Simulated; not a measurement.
BH3 on the (100) surface of W, space group Im-3m (No. 229) (top face towards +c; held atoms: 1, 2, 3, 4, 5, 6, 7, 8), two molecules per 40.5 Å². Starting structure (flat, lowest atom B over a hollow over W site; the molecule's atoms stand last):

```yaml
crystal:
  lattice:
    - [6.36712, 0.00000, 0.00000]
    - [0.00000, 6.36712, 0.00000]
    - [0.00000, 0.00000, 24.57372]
  atoms:
    - { symbol: W, position: [0.25000, 0.75000, 0.32555] }
    - { symbol: W, position: [0.25000, 0.25000, 0.32555] }
    - { symbol: W, position: [0.75000, 0.75000, 0.32555] }
    - { symbol: W, position: [0.75000, 0.25000, 0.32555] }
    - { symbol: W, position: [0.50000, 0.50000, 0.39033] }
    - { symbol: W, position: [0.50000, 0.00000, 0.39033] }
    - { symbol: W, position: [0.00000, 0.50000, 0.39033] }
    - { symbol: W, position: [0.00000, 0.00000, 0.39033] }
    - { symbol: W, position: [0.75000, 0.25000, 0.45332] }
    - { symbol: W, position: [0.75000, 0.75000, 0.45332] }
    - { symbol: W, position: [0.25000, 0.25000, 0.45332] }
    - { symbol: W, position: [0.25000, 0.75000, 0.45332] }
    - { symbol: W, position: [0.00000, 0.00000, 0.52090] }
    - { symbol: W, position: [0.00000, 0.50000, 0.52090] }
    - { symbol: W, position: [0.50000, 0.00000, 0.52090] }
    - { symbol: W, position: [0.50000, 0.50000, 0.52090] }
    - { symbol: W, position: [0.25000, 0.75000, 0.57725] }
    - { symbol: W, position: [0.25000, 0.25000, 0.57725] }
    - { symbol: W, position: [0.75000, 0.75000, 0.57725] }
    - { symbol: W, position: [0.75000, 0.25000, 0.57725] }
    - { symbol: B, position: [0.00000, 0.00000, 0.68956] }
    - { symbol: H, position: [0.95537, 0.82144, 0.69797] }
    - { symbol: H, position: [0.17695, 0.05064, 0.69797] }
    - { symbol: H, position: [0.86767, 0.12794, 0.69797] }
    - { symbol: B, position: [0.50000, 0.50000, 0.68956] }
    - { symbol: H, position: [0.63158, 0.62869, 0.69797] }
    - { symbol: H, position: [0.32276, 0.54961, 0.69797] }
    - { symbol: H, position: [0.54566, 0.32169, 0.69797] }
```

Computed with DFT PBE, scalar-relativistic, plane waves, PAW. Cutoff 420 eV; k points 3×3×1 on the computed 28-atom cell (Γ-centred); Gaussian smearing, width 0.10 eV; no spin polarisation. The cell repeats along c with a dipole correction in the vacuum.

E_ads is per molecule, from the clean relaxed slab and the free relaxed molecule; negative means bound; no zero-point or thermal terms, forces under 0.04 eV/Å, and the free molecule is spin-polarised where open-shell. Heights count from the highest slab atom.

Problem. What does it relax to?

Solution. E_ads = -3.97 eV; the molecule stays whole. Final structure after 17 steps:

```
CELL_PARAMETERS angstrom
6.36712 0.00000 0.00000
0.00000 6.36712 0.00000
0.00000 0.00000 24.57372
ATOMIC_POSITIONS crystal
W 0.25000 0.75000 0.32555
W 0.25000 0.25000 0.32555
W 0.75000 0.75000 0.32555
W 0.75000 0.25000 0.32555
W 0.50000 0.50000 0.39033
W 0.50000 0.00000 0.39033
W 0.00000 0.50000 0.39033
W 0.00000 0.00000 0.39033
W 0.75002 0.25001 0.45482
W 0.74998 0.75002 0.45482
W 0.25000 0.25003 0.45360
W 0.24999 0.75003 0.45360
W 0.00493 0.00005 0.51808
W 0.99783 0.50003 0.52048
W 0.50217 0.00003 0.52048
W 0.49507 0.50004 0.51808
W 0.25020 0.74980 0.58009
W 0.24979 0.24980 0.58009
W 0.75009 0.75006 0.58365
W 0.74991 0.25007 0.58365
B 0.98187 0.00049 0.61455
H 0.90012 0.83649 0.64503
H 0.18634 0.00084 0.63450
H 0.89749 0.16255 0.64527
B 0.51809 0.50050 0.61454
H 0.60249 0.66253 0.64527
H 0.31359 0.50089 0.63449
H 0.59969 0.33643 0.64501
```

Each end is the local minimum that its start leads to. This functional has no dispersion correction, so weak binding is underestimated.

Wall times, where recorded: PBE cell relaxation, 5 s on 2 threads; PBE single point (3 runs, 8 to 28 atoms), 4.5 to 44 s each on 4 threads; PBE relaxation (3 runs, 4 to 28 atoms), 64 s to 10 min each on 1 to 4 threads. They ran on various AMD EPYC and Arm Neoverse processors (where recorded). Launch command of the longest: `dft run input.yaml --threads 4 --pin off --max-ram 10240MiB --backend cpu --events-out ev --progress --plain --runs-dir out`. Each time covers all that its run computed. Some hosts were shared with other jobs. The program was a development build.
